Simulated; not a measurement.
**Compressing HgPd**

The calculation used DFT PBE, scalar-relativistic, plane waves, PAW. Run with 420 eV cutoff, 14×14×12 k-mesh, Gaussian smearing of 0.10 eV, no spin polarisation.

Starting point, cell and atoms relaxed:

```
Hg Pd
1.0
     3.07041    0.00000    0.00000
     0.00000    3.07041    0.00000
     0.00000    0.00000    3.81689
Hg Pd
1 1
Direct
  0.00000 0.00000 0.00000
  0.50000 0.50000 0.50000
```

Cell and atoms are relaxed at each pressure within the symmetry of the start, at zero temperature, so transitions that lower the symmetry aren't seen. The k-mesh given is that at zero pressure and may differ at others. a, b and c are the lengths of the cell vectors above.

Spin–orbit coupling is left out, which can shift energies with elements as heavy as these.

```tsv
P (GPa)	V (Å³/atom)	V/V0	a (Å)	b (Å)	c (Å)
-3	18.51	1.029	3.100	3.100	3.853
0	17.99	1.000	3.070	3.070	3.817
3	17.56	0.976	3.045	3.045	3.788
8	16.97	0.943	3.011	3.011	3.745
15	16.32	0.907	2.971	2.971	3.696
30	15.30	0.850	2.908	2.908	3.618
60	13.99	0.777	2.820	2.820	3.517
```

Problem. What bulk modulus and pressure derivative fit these points?

Solution. A third-order Birch–Murnaghan fit gives B0 = 116 GPa and B0' = 5.7.

Time and hardware: 7 of the runs behind this (inputs of 2 atoms) needed 20 to 47 s of wall time each (median 32 s), on one thread (processor not recorded). Of these: PBE cell relaxation, 47 s. The program was a development build.
